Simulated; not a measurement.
## Elastic constants of SnS at 5 GPa (stress–strain coefficients): input and output

These are results of DFT LDA, scalar-relativistic, plane waves, PAW, not measurements.

Launched with:
```bash
dft run input.yaml --threads 1 --pin off --max-ram 3072MiB --backend cpu --events-out ev --progress --plain --runs-dir out
```

Input (bare energies are in eV):
```yaml
crystal:
  lattice:
    - [0.0, 2.7822145289, 2.7822145289]
    - [2.7822145289, 0.0, 2.7822145289]
    - [2.7822145289, 2.7822145289, 0.0]
  atoms:
    - { symbol: Sn, position: [0.5, 0.5, 0.5] }
    - { symbol: S, position: [0.0, 0.0, 0.0] }
basis:
  ecutwfc: 420
kpoints:
  mp_grid: { grid: [8, 8, 8] }
hamiltonian:
  xc: lda
scf:
  occupations: { method: fixed }
output:
  forces: true
  stress: true
  eigenvalues: true
elastic:
  mode: relaxed_ion
  stencil: two_point
```

From the output:
```
--- Elastic constants: 2 strain directions × 2 members + reference (group order 48) ---
  dense FFT box of the reference and of every strained cell: 27×27×27
  strains applied: 11, 23; error gains: componentwise 1.00 (the most a stress slope's error grows in a printed constant), spectral 1.73 (1 for all six strains in a standard setting)
  C = ∂σ_k/∂η_j (tension-positive GPa; Voigt order 11 22 33 23 13 12):
       218.034     18.995     18.995      0.000      0.000     -0.000
        18.995    218.034     18.995     -0.000      0.000      0.000
        18.995     18.995    218.034     -0.000     -0.000      0.000
         0.000     -0.000     -0.000     18.254      0.000     -0.000
         0.000     -0.000     -0.000      0.000     18.254      0.000
         0.000     -0.000      0.000      0.000     -0.000     18.254
  reference stress σ⁰ (GPa):     -5.001     -5.001     -5.001      0.000      0.000     -0.000
  C* (energy form; C + prestress term) asymmetry max|C*_kj − C*_jk| = 1.066e-14 GPa — a small one proves nothing (zero by symmetry where the batch's group is 432, −43m or m−3m); a large one is finite-difference/SCF noise where every solve ...
  moduli (Voigt/Reuss/Hill, GPa): K = 85.34/85.34/85.34   G = 50.76/27.11/38.93   E = 101.38   ν = 0.302
  mechanically stable: yes (min eigenvalue of sym C = 18.25 GPa)
  strain η (Voigt 11):  stress-route row diagonal C_11 = 218.03 GPa, energy-path curvature d²(F+E_count+ΔE)/dδ²/Ω₀ = 218.02 GPa
         δ    σ_11 (GPa) F (eV) n_scf n_hpsi n_pw
    -2.000e-3      -5.4419       -6749.9090389       7   14949    869   relax 0 steps, max|allowed force component| 4.38e-29 eV/Å
     2.000e-3      -4.5698       -6749.9144155       5   12492    877   relax 0 steps, max|allowed force component| 7.96e-30 eV/Å
  strain η (Voigt 23):  stress-route row diagonal C_44 = 18.25 GPa, energy-path curvature d²(F+E_count+ΔE)/dδ²/Ω₀ = 20.74 GPa
         δ    σ_23 (GPa) F (eV) n_scf n_hpsi n_pw
    -2.000e-3      -0.0365       -6749.9118325       6   22070    869   relax 0 steps, max|allowed force component| 2.56e-29 eV/Å
     2.000e-3       0.0365       -6749.9118325       4   18555    869   relax 0 steps, max|allowed force component| 6.31e-29 eV/Å
```

Time: 12 s on 1 thread of Intel(R) Xeon(R) Platinum 8175M CPU @ 2.50GHz (Skylake/Cascade Lake) (shared host), peak memory 0.41 GiB.

Spin–orbit coupling is left out, which matters for heavy elements. Other phases may be more stable at this pressure. The bands were filled as in an insulator; under compression the gap may have closed between mesh points.

This rock-salt form isn't the usual stable structure of the compound at low pressure.